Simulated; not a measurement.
Input for the program (plane-wave DFT, PAW):

```yaml
crystal:
  lattice:
    - [3.2078434705, 0.1993357308, 0.0249169664]
    - [0.1993357308, 3.2078434705, -0.0249169664]
    - [0.0457719147, -0.0457719147, 5.9256320771]
  atoms:
    - { symbol: Ti, position: [-0.0249846371, 0.5249846371, 0.8938222489] }
    - { symbol: Ti, position: [0.4853305793, 0.0146694207, 0.1037676846] }
    - { symbol: Au, position: [0.0286768487, 0.4713231513, 0.3180407798] }
    - { symbol: Au, position: [0.5109772091, -0.0109772091, 0.6843692868] }
basis:
  ecutwfc: 420
kpoints:
  mp_grid: { grid: [12, 12, 6] }
hamiltonian:
  xc: pbe
scf:
  occupations: { method: gaussian, width: 0.1 }
output:
  forces: true
  stress: true
  eigenvalues: true
  populations: true
```

It can be run as
```bash
dft run input.yaml --threads 1 --pin off --backend cpu --events-out ev --progress --plain --runs-dir out  # memory cap (--max-ram) not shown
```

The calculation used an electronic-structure code, DFT PBE, scalar-relativistic, plane waves, PAW.

Part of what the program printed, abridged:

```
Pseudopotentials: kind: paw
Pseudopotential: Ti, paw, valence charge 12, recommended cutoff 420 eV (normal)
Pseudopotential: Au, paw, valence charge 19, recommended cutoff 420 eV (normal)
Functional definition: PBE
Crystal: 4 atoms, lattice volume = 60.733 Å³
Basis set: ecut = 420 eV, 1201 PW (Γ), exchange–correlation on 48×48×80 points (8 copies of the dense FFT grid, shifted against one another)
Bands: 38, of which v1, the nominal top of the filled ones, is band 31 counted from 1 (30 counted from 0)
Symmetry: 2 space group operations
Space group: Cm (ITA 8), of the structure as read, at distance tolerance 3.9e-5 Å
k-points: 242 of 864 (time reversal used)
Initial density: superposition of atomic densities (neutral atoms: chi_scale 0, normalization atom), corrected by the library's trained network
Initial wavefunctions: pseudopotential atomic-orbital guess
Functional: x = pbe(κ = 0.804, μ = 0.21951497), c = pbe(β = 0.06672455)
SCF iter   1: F=—  HF=-31296.939115 eV  |F-HF|=—  |Δ(HF+E_count)|=         —  Δρ=7.93e-3  dr2=2.45e-2  ethr=1.77e-3  ⟨swp⟩=4.3  Hψ=28274  notcnv=0
SCF iter   2: F=—  HF=-31296.937407 eV  |F-HF|=—  |Δ(HF+E_count)|=   1.71e-3  Δρ=4.45e-3  dr2=7.98e-3  ethr=3.95e-5  ⟨swp⟩=2.3  Hψ=12960  notcnv=0
SCF iter   3: F=—  HF=-31296.936541 eV  |F-HF|=—  |Δ(HF+E_count)|=   8.65e-4  Δρ=7.33e-4  dr2=3.41e-4  ethr=1.29e-5  ⟨swp⟩=2.8  Hψ=13734  notcnv=0
SCF iter   4: F=—  HF=-31296.936504 eV  |F-HF|=—  |Δ(HF+E_count)|=   3.69e-5  Δρ=1.36e-4  dr2=1.70e-5  ethr=5.50e-7  ⟨swp⟩=2.1  Hψ=10200  notcnv=0
SCF iter   5: F=—  HF=-31296.936523 eV  |F-HF|=—  |Δ(HF+E_count)|=   1.92e-5  Δρ=3.21e-5  dr2=1.20e-6  ethr=2.74e-8  ⟨swp⟩=2.6  Hψ=13110  notcnv=0
SCF iter   6: F=-31296.936523 eV  HF=-31296.936523 eV  |F-HF|=3.05e-8  |Δ(HF+E_count)|=   8.97e-8  Δρ=1.03e-5  dr2=6.52e-8  ethr=1.61e-10  ⟨swp⟩=6.7  Hψ=37932  notcnv=0
SCF 1 converged in 6 iterations: F = -31296.936523 eV  dr2 = 6.52e-8
SCF converged after 6 iterations
Free energy (F): -31296.936523 eV
Harris-Foulkes:  -31296.936523 eV  (|F-HF|=3.05e-8)
Internal energy: -31296.924509 eV  (E = F + TS)
E sigma→0 (E₀):  -31296.930516 eV
Entropy (-TS):   -0.012015 eV (-3.004 meV/atom)
Fermi energy:    20.012432 eV
--- Per-component energies (eV) ---
  E_band       = -646.107302
  E_kinetic    = 1777.294144
  E_local      = -5015.565590  (includes V_loc(G=0)·N_el)
  E_nonlocal   = 159.929499
  E_hartree    = 2153.129797
  E_xc         = -660.298384
  E_vxc        = -807.017457  (∫ρ·V_xc dr)
  E_paw        = -21509.225973  (= ΣΔE_a)
  E_vpaw       = -1067.006370  (= ΣTr[D̂ρ^β])
  E_aug_tail   = 0.003060  (compensation charges beyond the density's cutoff)
  E_ewald      = -8202.191062
  E_smearing   = -0.012015  (= −TS)
--- Forces (eV/Å), atoms counted from 1 ---
  atom   1  Ti     1.38927442    -1.38927442    -2.26169023
  atom   2  Ti     1.48534854    -1.48534854     2.45529384
  atom   3  Au    -1.79207019     1.79207019     4.90280388
  atom   4  Au    -1.08260336     1.08260336    -5.09625144
--- Stress (GPa, compression-positive) ---
       32.839998     -19.248132      -2.798704
      -19.248132      32.839998       2.798704
       -2.798703       2.798703      51.416491
  P = ⅓ Tr σ = 39.0322 GPa (390.322 kbar)
--- Band table (eV; the first three rows and the last of 242) ---
  k-point 0: bands = ["-86.7537", "-86.7249", "-38.3271", "-38.2898", "-38.2014", "-38.1590", "-38.0540", "-38.0181", "-36.7300", "-36.4100", "-13.4861", "-13.1764", "-12.9083", "-12.9003", "-12.5868", "-12.4706", "10.8509", "12.7393", "12.8965", "13.8107", "14.2830", "14.4075", "14.7819", "14.8260", "14.9211", "15.2200", "15.2906", "15.4602", "17.0591", "18.3914", "20.2689", "20.7812", "21.1710", "21.9516", "22.3963", "22.5243", "22.6282", "23.1772"]
  k-point 1: bands = ["-86.7537", "-86.7249", "-38.3245", "-38.2909", "-38.2024", "-38.1600", "-38.0540", "-38.0181", "-36.7294", "-36.4101", "-13.4862", "-13.1766", "-12.9083", "-12.9012", "-12.5868", "-12.4707", "10.9947", "12.7835", "12.9424", "13.7401", "14.1889", "14.3451", "14.5753", "14.7993", "14.8235", "15.2708", "15.3121", "15.3817", "17.4684", "18.4452", "20.2883", "20.7603", "21.1556", "21.8214", "21.8954", "22.5001", "22.5095", "23.7614"]
  k-point 2: bands = ["-86.7537", "-86.7249", "-38.3181", "-38.2942", "-38.2046", "-38.1618", "-38.0540", "-38.0181", "-36.7282", "-36.4103", "-13.4862", "-13.1770", "-12.9084", "-12.9030", "-12.5868", "-12.4707", "11.3837", "12.7756", "13.0669", "13.5689", "13.8520", "14.0843", "14.2917", "14.8158", "14.8392", "15.2423", "15.3576", "15.4529", "18.0797", "18.5537", "20.3398", "20.6695", "21.1257", "21.4595", "21.5815", "22.0941", "22.4505", "23.8164"]
  k-point 241: bands = ["-86.7523", "-86.7235", "-38.3195", "-38.2942", "-38.2154", "-38.1703", "-38.0884", "-38.0492", "-36.6277", "-36.4783", "-13.6732", "-13.2688", "-13.0871", "-12.9541", "-12.5479", "-12.5064", "13.3185", "13.3825", "13.4390", "13.5809", "14.3846", "14.6208", "14.6759", "14.9833", "16.0722", "16.1743", "17.5511", "17.7506", "17.9140", "19.0988", "19.3516", "19.3579", "21.0878", "21.9091", "22.1225", "22.3342", "22.9449", "23.2623"]
--- Löwdin populations: 4 sites ---
  site symbol q [e]
     0     Ti     12.0217
     1     Ti     12.0223
     2     Au     18.6590
     3     Au     18.6571
  spilling = 0.010321 (of n_electrons = 62.000000)
```

The calculation finished and met its thresholds.

Spin–orbit coupling is left out, which can shift energies with elements as heavy as these.

Timing: the PBE single point behind this (4 atoms in its input) needed 43 s of wall time on one thread (processor not recorded). The program was a development build.
